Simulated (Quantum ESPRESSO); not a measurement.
**Pd4Au3: relaxation of the atoms with RPBE**

Slab: Pd4Au3, a slab with vacuum.

```
Pd Au
1.0
     2.85245    0.00000    0.00000
    -1.42623    2.47030    0.00000
     0.00000    0.00000   28.83559
Pd Au
4 3
Cartesian
  0.0000 1.6469 7.5000
  0.0000 0.0000 12.1119
  1.4262 0.8234 16.7237
  0.0000 1.6469 21.3356
  1.4262 0.8234 9.8059
  0.0000 1.6469 14.4178
  0.0000 0.0000 19.0297
```

```
Program                       : Quantum ESPRESSO 7.5
Task                          : relaxation of the atoms
Functional                    : RPBE
Potentials or basis           : GBRV 1.5 PBE
Cutoff                        : 544 eV
Density cutoff                : 2721 eV
k mesh                        : 7 × 7 × 1
Occupations                   : cold, width 0.1 eV
Spin                          : no spin polarisation
Boundary across the vacuum    : none
Real-space augmentation (tqr) : yes
Fixed atoms                   : 1 × 2 × 3
Most ionic steps              : 40
Forc conv thr                 : 0.001 Ry/bohr
Etot conv thr                 : 0.0001 Ry
Upscale                       : 10
Ion dynamics                  : bfgs
Mixing mode                   : local-TF
Mixing beta                   : 0.3
Most SCF iterations           : 150
SCF threshold                 : 1.4e-07 Ry
```

| Property | Result |
| --- | --- |
| Energy gained by relaxing | 9.0 meV/atom |
| Ionic steps | 17 |
| Band gap on the k mesh | none (metal or under the smearing width) |
| Work function of the upper face | 5.17 eV |
| Work function of the lower face | 5.17 eV |

The path:
```
step  energy change (eV)  largest force (eV/Å)
   1              0.0000                0.3972
   2             -0.0031                0.3533
   3             -0.0061                0.3091
   4             -0.0101                0.2535
   5             -0.0152                0.1855
   6             -0.0215                0.2040
   7             -0.0278                0.2513
   8             -0.0316                0.2594
   9             -0.0352                0.2365
  10             -0.0396                0.2024
  11             -0.0475                0.2058
  12             -0.0555                0.1711
  13             -0.0581                0.1562
  14             -0.0602                0.1361
  15             -0.0618                0.0932
  16             -0.0627                0.0517
  17             -0.0631                0.0158
```

Final structure:
```cif
data_structure
_symmetry_space_group_name_H-M 'P 1'
_symmetry_Int_Tables_number 1
_cell_length_a 2.8525
_cell_length_b 2.8525
_cell_length_c 28.8356
_cell_angle_alpha 90.000
_cell_angle_beta 90.000
_cell_angle_gamma 120.000
_cell_volume 203.19
loop_
_atom_site_label
_atom_site_type_symbol
_atom_site_fract_x
_atom_site_fract_y
_atom_site_fract_z
_atom_site_occupancy
Pd1 Pd 0.33333 0.66667 0.26010 1
Au1 Au 0.66667 0.33333 0.34006 1
Pd2 Pd 0.00000 0.00000 0.42003 1
Au2 Au 0.33333 0.66667 0.50281 1
Pd3 Pd 0.66667 0.33333 0.58575 1
Au3 Au 0.00000 0.00000 0.66872 1
Pd4 Pd 0.33333 0.66667 0.75154 1
```

Levels at points of the mesh, in eV from the Fermi level:
```tsv
k point	band 46	band 47	band 48	band 49	band 50	band 51	band 52	band 53
(0.00, 0.00, 0.00)	-0.78	-0.78	-0.61	-0.61	-0.39	-0.39	-0.35	-0.35
```

It took 16 min on 2 MPI ranks on Arm Neoverse V1 (shared host), peak memory 0.62 GiB a rank.

Caveat: the k mesh is coarse (spacing up to 0.36 Å⁻¹), so the values aren't converged; the potentials were made for another functional, which shifts forces and pressure; real space augmentation costs some meV and hundredths of eV per Å. The run has no spin-orbit coupling, so splittings on Au are missing.
